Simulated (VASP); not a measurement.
Here is a VASP 6.6.1 calculation.

Contents of POSCAR:

```
InP
1.0
    4.1493500000      0.0000000000      0.0000000000
   -2.0746700000      3.5934400000      0.0000000000
    0.0000000000      0.0000000000      6.8104200000
In P
2 2
Direct
    0.6666700000      0.3333300000      0.5001700000
    0.3333300000      0.6666700000      0.0001700000
    0.6666700000      0.3333300000      0.8748300000
    0.3333300000      0.6666700000      0.3748300000
```

The input INCAR.step1:

```
PREC = Accurate
ENCUT = 520
EDIFF = 1E-5
ISMEAR = 0
SIGMA = 0.02
LREAL = F
LASPH = T
NELM = 80
ALGO = Normal
ISIF = 2
LWAVE = T
LCHARG = F
NBANDS = 26
GGA = PE
```

Contents of INCAR.step2:

```
PREC = Accurate
ENCUT = 520
EDIFF = 1E-7
ISMEAR = 0
SIGMA = 0.02
LREAL = F
LASPH = T
NELM = 80
ALGO = Normal
ISIF = 2
LWAVE = F
LCHARG = F
METAGGA = MBJ
NBANDS = 26
ISTART = 1
```

KPOINTS

```
Automatic mesh
0
Gamma
  12 12 6
```

KPOINTS_OPT

```
path GMKGALHA,LM,KH
20
line-mode
reciprocal
 0.0000000000  0.0000000000  0.0000000000  G
 0.5000000000  0.0000000000  0.0000000000  M

 0.5000000000  0.0000000000  0.0000000000  M
 0.3333333333  0.3333333333  0.0000000000  K

 0.3333333333  0.3333333333  0.0000000000  K
 0.0000000000  0.0000000000  0.0000000000  G

 0.0000000000  0.0000000000  0.0000000000  G
 0.0000000000  0.0000000000  0.5000000000  A

 0.0000000000  0.0000000000  0.5000000000  A
 0.5000000000  0.0000000000  0.5000000000  L

 0.5000000000  0.0000000000  0.5000000000  L
 0.3333333333  0.3333333333  0.5000000000  H

 0.3333333333  0.3333333333  0.5000000000  H
 0.0000000000  0.0000000000  0.5000000000  A

 0.5000000000  0.0000000000  0.5000000000  L
 0.5000000000  0.0000000000  0.0000000000  M

 0.3333333333  0.3333333333  0.0000000000  K
 0.3333333333  0.3333333333  0.5000000000  H
```

Potentials or basis: VASP PAW PBE potentials, release 64 (In_d, P).

Launch:

```console
$ cat potpaw_PBE.64/In_d/POTCAR potpaw_PBE.64/P/POTCAR > POTCAR
$ cp INCAR.step1 INCAR
$ mpirun -np 1 vasp_std > vasp.out
$ cp INCAR.step2 INCAR
$ mpirun -np 1 vasp_std > vasp.out
```

**Question.** What does it give for the band gap along the path?

**Answer.** 1.68 eV, direct.

**Question.** Estimate the band gap on the k mesh.

**Answer.** 1.68 eV, direct.

Levels at the corners of the path, in eV from the valence-band top:
| point | band 15 | band 16 | band 17 | band 18 | band 19 | band 20 | band 21 | band 22 |
| --- | --- | --- | --- | --- | --- | --- | --- | --- |
| Γ | -0.95 | -0.09 | 0.00 | 0.00 | 1.68 | 2.03 | 4.60 | 4.60 |
| M | -3.22 | -2.17 | -1.75 | -0.93 | 2.58 | 3.27 | 4.26 | 5.37 |
| M | -3.22 | -2.17 | -1.75 | -0.93 | 2.58 | 3.27 | 4.26 | 5.37 |
| K | -3.58 | -2.34 | -2.34 | -2.13 | 3.33 | 4.90 | 4.90 | 6.76 |
| K | -3.58 | -2.34 | -2.34 | -2.13 | 3.33 | 4.90 | 4.90 | 6.76 |
| Γ | -0.95 | -0.09 | 0.00 | 0.00 | 1.68 | 2.03 | 4.60 | 4.60 |
| Γ | -0.95 | -0.09 | 0.00 | 0.00 | 1.68 | 2.03 | 4.60 | 4.60 |
| A | -0.52 | -0.52 | -0.52 | -0.52 | 2.61 | 2.61 | 5.17 | 5.17 |
| A | -0.52 | -0.52 | -0.52 | -0.52 | 2.61 | 2.61 | 5.17 | 5.17 |
| L | -1.66 | -1.66 | -1.63 | -1.63 | 2.53 | 2.53 | 3.95 | 3.95 |
| L | -1.66 | -1.66 | -1.63 | -1.63 | 2.53 | 2.53 | 3.95 | 3.95 |
| H | -2.97 | -2.97 | -1.35 | -1.35 | 3.25 | 3.25 | 5.32 | 5.32 |
| H | -2.97 | -2.97 | -1.35 | -1.35 | 3.25 | 3.25 | 5.32 | 5.32 |
| A | -0.52 | -0.52 | -0.52 | -0.52 | 2.61 | 2.61 | 5.17 | 5.17 |
| L | -1.66 | -1.66 | -1.63 | -1.63 | 2.53 | 2.53 | 3.95 | 3.95 |
| M | -3.22 | -2.17 | -1.75 | -0.93 | 2.58 | 3.27 | 4.26 | 5.37 |
| K | -3.58 | -2.34 | -2.34 | -2.13 | 3.33 | 4.90 | 4.90 | 6.76 |
| H | -2.97 | -2.97 | -1.35 | -1.35 | 3.25 | 3.25 | 5.32 | 5.32 |

Caveat: spin-orbit coupling is left out, which moves the levels of the heavy elements.

Time and hardware: the TB-mBJ band structure behind this (4 atoms in its input) took 24 min on one MPI rank of AMD EPYC 9R45 (Zen 5). The host was shared with other jobs.
